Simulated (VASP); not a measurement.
# MgSe (F-43m) in VASP: a series of runs

Aim: see how the results for MgSe move with the level of theory and the settings. Levels: r2SCAN+rVV10, r2SCAN. Tasks: relaxation of cell and atoms, relaxation of the atoms.

Everything below comes from runs of VASP 6.6.1. Logs are shortened: lines on timing, memory, paths and dates and some standing lists are left out, and cuts for length are marked.

## Step 1: The crystal as given

Symmetry: F-43m, No. 216, cubic system. Conventional cell: a = 5.938 Å, b = 5.938 Å, c = 5.938 Å, α = 90.00°, β = 90.00°, γ = 90.00°. Se (site symmetry -43m) has 4 Mg at 2.57 Å as nearest neighbours. Mg (site symmetry -43m) is surrounded by 4 Se at 2.57 Å.

The cell comes from a database or a generator and needn't be the stable form of this composition.

## Step 2: Relaxation of cell and atoms, r2SCAN+rVV10

The input, INCAR:

```
SYSTEM = MgSe
PREC = Accurate
ENCUT = 600
EDIFF = 1E-6
ISMEAR = 0
SIGMA = 0.05
LREAL = .FALSE.
LASPH = .TRUE.
NELM = 60
ALGO = Normal
ISIF = 3
LWAVE = .FALSE.
LCHARG = .FALSE.
METAGGA = R2SCAN
LMIXTAU = .TRUE.
LUSE_VDW = .TRUE.
IVDW_NL = 2
BPARAM = 11.95
CPARAM = 0.0093
IBRION = 2
NSW = 40
EDIFFG = -0.01
```

The input, KPOINTS:

```
regular mesh
0
G
  8 8 8
  0 0 0
```

The input, POSCAR:

```
MgSe
1.0
    0.0000000000      2.9689276942      2.9689276942
    2.9689276942      0.0000000000      2.9689276942
    2.9689276942      2.9689276942      0.0000000000
Se Mg
1 1
Direct
    0.7500000000      0.7500000000      0.7500000000
    0.0000000000      0.0000000000      0.0000000000
```

Potentials or basis: VASP PAW PBE potentials, release 64 (Se, Mg).

The run is started by

```sh
cat potpaw_PBE.64/Se/POTCAR potpaw_PBE.64/Mg/POTCAR > POTCAR
mpirun -np 1 vasp_std > vasp.out
```

OUTCAR:

```text
SYSTEM = MgSe
   PREC = Accurate
   ENCUT = 600
   EDIFF = 1E-6
   ISMEAR = 0
   LREAL = .FALSE.
   LASPH = .TRUE.
   NELM = 60
   ISIF = 3
   METAGGA = R2SCAN
   IVDW_NL = 2
   BPARAM = 11.95
   IBRION = 2
   NSW = 40
   EDIFFG = -0.01

 ion  position               nearest neighbor table
   1  0.750  0.750  0.750-   2 2.57   2 2.57   2 2.57   2 2.57
   2  0.000  0.000  0.000-   1 2.57   1 2.57   1 2.57   1 2.57

  LATTYP: Found a face centered cubic cell.
 ALAT       =     5.9378553884

  Lattice vectors:

 A1 = (   0.0000000000,   2.9689276942,   2.9689276942)
 A2 = (   2.9689276942,   0.0000000000,   2.9689276942)
 A3 = (   2.9689276942,   2.9689276942,   0.0000000000)

Analysis of symmetry for initial positions (statically):
=====================================================================
 Subroutine PRICEL returns:
 Original cell was already a primitive cell.

 Routine SETGRP: Setting up the symmetry group for a
 face centered cubic supercell.

 Subroutine GETGRP returns: Found 24 space group operations
 (whereof 24 operations were pure point group operations)
 out of a pool of 48 trial point group operations.

The static configuration has the point symmetry T_d .

Analysis of symmetry for dynamics (positions and initial velocities):
=====================================================================
 Subroutine PRICEL returns:
 Original cell was already a primitive cell.

 Routine SETGRP: Setting up the symmetry group for a
 face centered cubic supercell.

 Subroutine GETGRP returns: Found 24 space group operations
 (whereof 24 operations were pure point group operations)
 out of a pool of 48 trial point group operations.

The dynamic configuration has the point symmetry T_d .

 Subroutine INISYM returns: Found 24 space group operations
 (whereof 24 operations are pure point group operations),
 and found     1 'primitive' translations

----------------------------------------------------------------------------------------

                                     Primitive cell

  volume of cell :      52.3394

  direct lattice vectors                    reciprocal lattice vectors
     0.000000000  2.968927694  2.968927694    -0.168410972  0.168410972  0.168410972
     2.968927694  0.000000000  2.968927694     0.168410972 -0.168410972  0.168410972
     2.968927694  2.968927694  0.000000000     0.168410972  0.168410972 -0.168410972

  length of vectors
     4.198697811  4.198697811  4.198697811     0.291696361  0.291696361  0.291696361

  position of ions in fractional coordinates (direct lattice)
     0.750000000  0.750000000  0.750000000
     0.000000000  0.000000000  0.000000000

  ion indices of the primitive-cell ions
   primitive index   ion index
                 1           1
                 2           2

----------------------------------------------------------------------------------------

 KPOINTS: regular mesh

Automatic generation of k-mesh.
 Grid dimensions read from file:
 generate k-points for:    8    8    8

 Generating k-lattice:

  Cartesian coordinates                     Fractional coordinates (reciprocal lattice)
    -0.021051372  0.021051372  0.021051372     0.125000000  0.000000000  0.000000000
     0.021051372 -0.021051372  0.021051372     0.000000000  0.125000000  0.000000000
     0.021051372  0.021051372 -0.021051372     0.000000000  0.000000000  0.125000000

  Length of vectors
     0.036462045  0.036462045  0.036462045

  Shift w.r.t. Gamma in fractional coordinates (k-lattice)
     0.000000000  0.000000000  0.000000000

 Subroutine IBZKPT returns following result:
 ===========================================

 Found     29 irreducible k-points:

 Following reciprocal coordinates:
            Coordinates               Weight
  0.000000  0.000000  0.000000      1.000000
  0.125000  0.000000  0.000000      8.000000
  0.250000  0.000000  0.000000      8.000000
  0.375000  0.000000  0.000000      8.000000
  0.500000  0.000000  0.000000      4.000000
  0.125000  0.125000  0.000000      6.000000
[... 16 lines left out ...]
  0.500000  0.250000  0.125000     48.000000
 -0.375000  0.250000  0.125000     24.000000
 [... further k-points ...]
   k-points           NKPTS =     29   k-points in BZ     NKDIM =     29   number of bands    NBANDS=      8
   number of dos      NEDOS =    301   number of ions     NIONS =      2
   total plane-waves  NPLWV =  46656
   dimension x,y,z NGX =    36 NGY =   36 NGZ =   36
   dimension x,y,z NGXF=    72 NGYF=   72 NGZF=   72
   ions per type =               1   1
   NGX,Y,Z   is equivalent  to a cutoff of  14.25, 14.25, 14.25 a.u.
   NGXF,Y,Z  is equivalent  to a cutoff of  28.51, 28.51, 28.51 a.u.
 SYSTEM =  MgSe
   PREC   = accura    normal or accurate (medium, high low for compatibility)
   ISTART =      0    job   : 0-new  1-cont  2-samecut
   ICHARG =      2    charge: 1-file 2-atom 10-const
   ISPIN  =      1    spin polarized calculation?
   LNONCOLLINEAR =      F non collinear calculations
   LSORBIT =      F    spin-orbit coupling
   LASPH  =      T    aspherical Exc in radial PAW
   ENCUT  =  600.0 eV  44.10 Ry    6.64 a.u.   8.39  8.39  8.39*2*pi/ulx,y,z
   NELM   =     60;   NELMIN=  2; NELMDL= -5     # of ELM steps
   EDIFF  = 0.1E-05   stopping-criterion for ELM
   LREAL  =      F    real-space projection
   EDIFFG = -.1E-01   stopping-criterion for IOM
   NSW    =     40    number of steps for IOM
   IBRION =      2    ionic relax: 0-MD 1-quasi-New 2-CG
   NFREE  =      1    steps in history (QN), initial steepest desc. (CG)
   ISIF   =      3    stress and relaxation
   ISYM   =      2    0-nonsym 1-usesym 2-fastsym
   POTIM  = 0.5000    time-step for ionic-motion
   TEBEG  =    0.0;   TEEND  =   0.0 temperature during run
   PSTRESS=    0.0 pullay stress
   NELECT =       8.0000    total number of electrons
   NUPDOWN=      -1.0000    fix difference up-down
   EMIN   =  10.00;   EMAX   =-10.00  energy-range for DOS
   EFERMI =   0.00;   METHOD = LEGACY
   ISMEAR =     0;   SIGMA  =   0.05  broadening in eV -4-tet -1-fermi 0-gaus
   EFERMI_NEDOS =   21; number of points for ismear=-14 and -15
   IALGO  =     38    algorithm
   IMIX   =      4    mixing-type and parameters
     AMIX     =   0.40;   BMIX     =  1.00
     AMIX_MAG =   1.60;   BMIX_MAG =  1.00
  volume/ion in A,a.u.               =      26.17       176.60
  Fermi-wavevector in a.u.,A,eV,Ry     =   0.875310  1.654096 10.424342  0.766168
  Thomas-Fermi vector in A             =   1.994963
   LORBIT       =      0    0 simple, 1 ext, 2 COOP (PROOUT), +10 PAW based schemes
   METAGGA = R2SCAN    functional components
   LHFCALC =     F    Hartree Fock is set to
   AEXX    =    0.0000 exact exchange contribution
   IVDW_NL    =     2    kernel type
   BPARAM     =11.9500
   IVDW    =     0    specifies the selected vdW correction
   LEPSILON=     F    determine dielectric tensor
   LRPA    =     F    only Hartree local field effects (RPA)
 conjugate gradient relaxation of ions
 non-spin polarized calculation
 Gauss-broadening in eV      SIGMA  =   0.05
  energy-cutoff  :      600.00
  volume of cell :       52.34
 maximum number of plane-waves:      1807
 NGX is ok and might be reduce to    36
   NGX = 17   NGY = 17   NGZ = 17

--------------------------------------- Ionic step        1  -------------------------------------------

 number of electron       8.0000000 magnetization

 Free energy of the ion-electron system (eV)
  ---------------------------------------------------
  ext. energy  EPLUGINS =         0.00000000
  ---------------------------------------------------
  free energy    TOTEN  =       -21.09540362 eV

  energy without entropy =      -21.09540362  energy(sigma->0) =      -21.09540362

------------------------ aborting loop because EDIFF is reached ----------------------------------------

  FORCE on cell =-STRESS in cart. coord.  units (eV):
  Direction    XX          YY          ZZ          XY          YZ          ZX
  --------------------------------------------------------------------------------------
  -------------------------------------------------------------------------------------
  Total       -0.1302008     -0.1302008     -0.1302008      0.0000000      0.0000000      0.0000000
  in kB       -3.9856158     -3.9856158     -3.9856158      0.0000000      0.0000000      0.0000000
  external PRESSURE =      -3.9856158 kB  Pullay stress =       0.0000000 kB

 VOLUME and BASIS-vectors are now :
 -----------------------------------------------------------------------------
  energy-cutoff  :      600.00
  volume of cell :       52.34
      direct lattice vectors                 reciprocal lattice vectors
     0.000000000  2.968927694  2.968927694    -0.168410972  0.168410972  0.168410972
     2.968927694  0.000000000  2.968927694     0.168410972 -0.168410972  0.168410972
     2.968927694  2.968927694  0.000000000     0.168410972  0.168410972 -0.168410972
[... 37 lines left out ...]
 POSITION                                       TOTAL-FORCE (eV/Angst)
 -----------------------------------------------------------------------------------
      4.43941      4.43941      4.43941         0.000000     -0.000000     -0.000000
      5.91921      5.91921      5.91921        -0.000000      0.000000      0.000000
 -----------------------------------------------------------------------------------
    total drift:                               -0.000003     -0.000003     -0.000003

  FREE ENERGIE OF THE ION-ELECTRON SYSTEM (eV)
  ---------------------------------------------------
  free  energy   TOTEN  =       -21.0959032189 eV

  energy  without entropy=      -21.0959032189  energy(sigma->0) =      -21.09590322

--------------------------------------- Ionic step        3  -------------------------------------------

 number of electron       8.0000000 magnetization

 Free energy of the ion-electron system (eV)
  ---------------------------------------------------
  ext. energy  EPLUGINS =         0.00000000
  ---------------------------------------------------
  free energy    TOTEN  =       -21.09592437 eV

  energy without entropy =      -21.09592437  energy(sigma->0) =      -21.09592437

 E-fermi :   0.6263     XC(G=0):  -8.6419

 val. band max:        0.4247255559   @ k =   0.0000   0.0000   0.0000
 cond. band min:       3.7356958417   @ k =   0.0000   0.0000   0.0000
 fundamental gap:      3.3109702858
 Fermi energy:         0.6262541246

 k-point     1 :       0.0000    0.0000    0.0000
  band No.  band energies     occupation
      1     -11.6242      2.00000
      2       0.4247      2.00000
      3       0.4247      2.00000
      4       0.4247      2.00000
      5       3.7357      0.00000
      6       8.1973      0.00000
      7       8.1973      0.00000
      8       8.1973      0.00000

 k-point     2 :       0.1250    0.0000    0.0000
  band No.  band energies     occupation
      1     -11.5462      2.00000
      2      -0.3213      2.00000
      3       0.3635      2.00000
      4       0.3635      2.00000
      5       4.4502      0.00000
      6       8.0362      0.00000
      7       8.3806      0.00000
      8       8.3806      0.00000
[... 221 lines left out ...]
 k-point    23 :       0.5000    0.2500    0.1250
  band No.  band energies     occupation
      1     -11.0079      2.00000
      2      -2.2829      2.00000
      3      -0.8741      2.00000
      4      -0.1944      2.00000
      5       6.3503      0.00000
      6       7.0921      0.00000
      7       8.3361      0.00000
      8       9.4636      0.00000

 k-point    24 :      -0.3750    0.2500    0.1250
  band No.  band energies     occupation
      1     -10.9273      2.00000
      2      -2.5016      2.00000
      3      -0.9832      2.00000
      4      -0.2972      2.00000
      5       6.4099      0.00000
      6       6.8270      0.00000
      7       9.2155      0.00000
      8       9.4327      0.00000

 [... further k-points ...]

------------------------ aborting loop because EDIFF is reached ----------------------------------------

  FORCE on cell =-STRESS in cart. coord.  units (eV):
  Direction    XX          YY          ZZ          XY          YZ          ZX
  --------------------------------------------------------------------------------------
  -------------------------------------------------------------------------------------
  Total        0.0028055      0.0028055      0.0028055      0.0000000      0.0000000      0.0000000
  in kB        0.0865590      0.0865590      0.0865590      0.0000000      0.0000000      0.0000000
  external PRESSURE =       0.0865590 kB  Pullay stress =       0.0000000 kB

 VOLUME and BASIS-vectors are now :
 -----------------------------------------------------------------------------
  energy-cutoff  :      600.00
  volume of cell :       51.93
      direct lattice vectors                 reciprocal lattice vectors
     0.000000000  2.961129804  2.961129804    -0.168854469  0.168854469  0.168854469
     2.961129804  0.000000000  2.961129804     0.168854469 -0.168854469  0.168854469
     2.961129804  2.961129804  0.000000000     0.168854469  0.168854469 -0.168854469

 POSITION                                       TOTAL-FORCE (eV/Angst)
 -----------------------------------------------------------------------------------
      4.44169      4.44169      4.44169         0.000000      0.000000     -0.000000
      0.00000      0.00000      0.00000        -0.000000     -0.000000      0.000000
 -----------------------------------------------------------------------------------
    total drift:                               -0.000003     -0.000003     -0.000003

  FREE ENERGIE OF THE ION-ELECTRON SYSTEM (eV)
  ---------------------------------------------------
  free  energy   TOTEN  =       -21.0959243693 eV

  energy  without entropy=      -21.0959243693  energy(sigma->0) =      -21.09592437

 reached required accuracy - stopping structural energy minimisation
```

It took 3.3 min on 1 thread of Intel Xeon 6975P-C (Granite Rapids), shared host; peak memory 0.4 GiB.

What came out:

```
Free energy                            : -21.0959 eV
Relaxed volume                         : 25.96 Å³/atom
Relaxed cell                           : a = 4.188 Å, b = 4.188 Å, c = 4.188 Å, α = 60.00°, β = 60.00°, γ = 60.00°
Space group after relaxing (to 0.05 Å) : F-43m (No. 216)
Energy gained by relaxing              : 0.3 meV/atom
Ionic steps                            : 3
Pressure after relaxing                : 0.0 GPa
Band gap on the k mesh                 : 3.31 eV, direct
```

The path:
| step | energy change (eV) | largest force (eV/Å) | pressure (GPa) | volume (Å³) |
| --- | --- | --- | --- | --- |
| 1 | 0.0000 | 0.0000 | -0.40 | 52.34 |
| 2 | -0.0005 | 0.0000 | 0.08 | 51.85 |
| 3 | -0.0005 | 0.0000 | 0.01 | 51.93 |

Final structure:
```cif
data_structure
_symmetry_space_group_name_H-M 'P 1'
_symmetry_Int_Tables_number 1
_cell_length_a 4.1877
_cell_length_b 4.1877
_cell_length_c 4.1877
_cell_angle_alpha 60.000
_cell_angle_beta 60.000
_cell_angle_gamma 60.000
_cell_volume 51.93
loop_
_atom_site_label
_atom_site_type_symbol
_atom_site_fract_x
_atom_site_fract_y
_atom_site_fract_z
_atom_site_occupancy
Se1 Se 0.75000 0.75000 0.75000 1
Mg1 Mg 0.00000 0.00000 0.00000 1
```

Caveat: the PAW data sets were made with another functional, which shifts forces and pressure a little.

## Step 3: Relaxation of the atoms, r2SCAN (atoms moved at random, drawn with an rms of 0.1 Å)

The input, INCAR:

```
SYSTEM = MgSe
PREC = Accurate ; ENCUT = 520
EDIFF = 1E-6 ; ISMEAR = 0
SIGMA = 0.05 ; LREAL = .FALSE.
LASPH = .TRUE. ; NELM = 60
ALGO = Normal ; ISIF = 2
LWAVE = .FALSE. ; LCHARG = .FALSE.
METAGGA = R2SCAN ; LMIXTAU = .TRUE.
IBRION = 2 ; NSW = 60
EDIFFG = -0.005
```

KPOINTS is that of step 2.

The input, POSCAR:

```
MgSe
1.0
    0.0000000000      2.9689276942      2.9689276942
    2.9689276942      0.0000000000      2.9689276942
    2.9689276942      2.9689276942      0.0000000000
Se Mg
1 1
Direct
    0.7460790000      0.7428330000      0.7584790000
    0.0007370000      0.0287500000      0.0036140000
```

Potentials or basis: VASP PAW PBE potentials, release 64 (Se, Mg).

The run is started by

```sh
cat potpaw_PBE.64/Se/POTCAR potpaw_PBE.64/Mg/POTCAR > POTCAR
mpirun -np 1 vasp_std > vasp.out
```

Run time: 9.5 min. Hardware: 1 thread of Intel Xeon 6975P-C (Granite Rapids), shared host; peak memory 0.3 GiB.

Results (log left out):

- Free energy: -21.3985 eV
- Energy gained by relaxing: 29.9 meV/atom
- Ionic steps: 9
- Pressure after relaxing: 0.0 GPa
- Largest force after relaxing: 0.004 eV/Å
- Band gap on the k mesh: 3.34 eV, direct

Forces in eV/Å, atoms in the order of the input:
```
Se  -0.001  0.004  0.000
Mg   0.001 -0.004  0.000
```

Step by step:
| step | energy change (eV) | largest force (eV/Å) | pressure (GPa) |
| --- | --- | --- | --- |
| 1 | 0.0000 | 0.8189 | 0.42 |
| 2 | -0.0453 | 0.3678 | 0.14 |
| 3 | -0.0566 | 0.1785 | 0.06 |
| 4 | -0.0566 | 0.1777 | 0.06 |
| 5 | -0.0592 | 0.0777 | 0.04 |
| 6 | -0.0597 | 0.0278 | 0.03 |
| 7 | -0.0597 | 0.0279 | 0.03 |
| 8 | -0.0598 | 0.0083 | 0.03 |
| 9 | -0.0598 | 0.0036 | 0.03 |

Final structure:
```
Se Mg
1.0
     0.00000    2.96893    2.96893
     2.96893    0.00000    2.96893
     2.96893    2.96893    0.00000
Se Mg
1 1
Direct
  0.74836 0.76090 0.75596
  0.99845 0.01068 0.00614
```

Levels at points of the mesh, in eV from the valence-band top:
```tsv
k point	band 2	band 3	band 4	band 5	band 6	band 7
(0.00, 0.00, 0.00)	0.00	0.00	0.00	3.34	7.78	7.78
(0.50, 0.00, 0.00)	-3.23	-0.37	-0.37	4.92	7.53	7.53
(0.00, 0.50, 0.00)	-3.22	-0.37	-0.37	4.92	7.53	7.53
(0.00, 0.00, 0.50)	-3.23	-0.37	-0.37	4.92	7.53	7.53
(0.50, 0.50, 0.50)	-3.22	-0.37	-0.37	4.92	7.53	7.53
(0.50, 0.50, 0.00)	-2.94	-1.13	-1.13	3.88	5.51	11.68
(0.00, 0.50, 0.50)	-2.94	-1.13	-1.13	3.88	5.51	11.68
(0.50, 0.00, 0.50)	-2.94	-1.13	-1.12	3.88	5.51	11.68
```

Caveat: the PAW data sets were made with another functional, which shifts forces and pressure a little.
